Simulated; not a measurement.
Computed with DFT PBE, scalar-relativistic, plane waves, PAW. Settings: cutoff 420 eV, Γ-centred meshes spaced at most about 0.3 Å⁻¹, and about 0.25 Å⁻¹ or finer for metals (2π included), Gaussian smearing. No spin polarisation.

All energies are static (0 K, no zero-point motion).

Question: Order these relaxed structures of PtI3 by energy, lowest first, with the energy over the lowest of them.
A.

Space group Im-3m (No. 229). a = 6.290 Å, b = 6.290 Å, c = 6.290 Å, α = 90.00°, β = 90.00°, γ = 90.00°
```json
{"atom": "Pt", "site": "2a", "symmetry": "m-3m", "x": "0.0000", "y": "0.0000", "z": "0.0000"}
{"atom": "I", "site": "6b", "symmetry": "4/mm.m", "x": "0.5000", "y": "0.0000", "z": "0.0000"}
```

B.

Space group C2/c (No. 15). a = 7.203 Å, b = 12.316 Å, c = 13.569 Å, α = 90.00°, β = 101.56°, γ = 90.00°
```
atom  site  symmetry       x       y       z
  Pt    4e         2  0.5000  0.5971  0.2500
  Pt    4d        -1  0.2500  0.2500  0.5000
   I    8f         1  0.8721  0.9396  0.3587
   I    8f         1  0.5884  0.2452  0.6199
   I    8f         1  0.3374  0.8983  0.8762
```

Answer: B (0 meV/atom), A (834 meV/atom). Counting I atoms around Pt (those within 1.25 times the shortest such distance or 1.15 times the sum of covalent radii; a plus sign parts nearer from farther groups; a slash parts the counts of unlike sites): B has Pt 4+2/6; A has Pt 6. Origin: A, invented; B, reached from a Materials Project cell.

These runs have no spin–orbit coupling, which can matter for I and Pt. In Im-3m an odd number of electrons in the primitive cell allows no gap without spin; a larger cell or a magnetic state could open one. A magnetic state wasn't ruled out in cells without spin, among them Im-3m. Cells relaxed within their symmetry can be saddle points. Some structure types and database cells were kept out of the candidates from the start, so a known form may be missing.
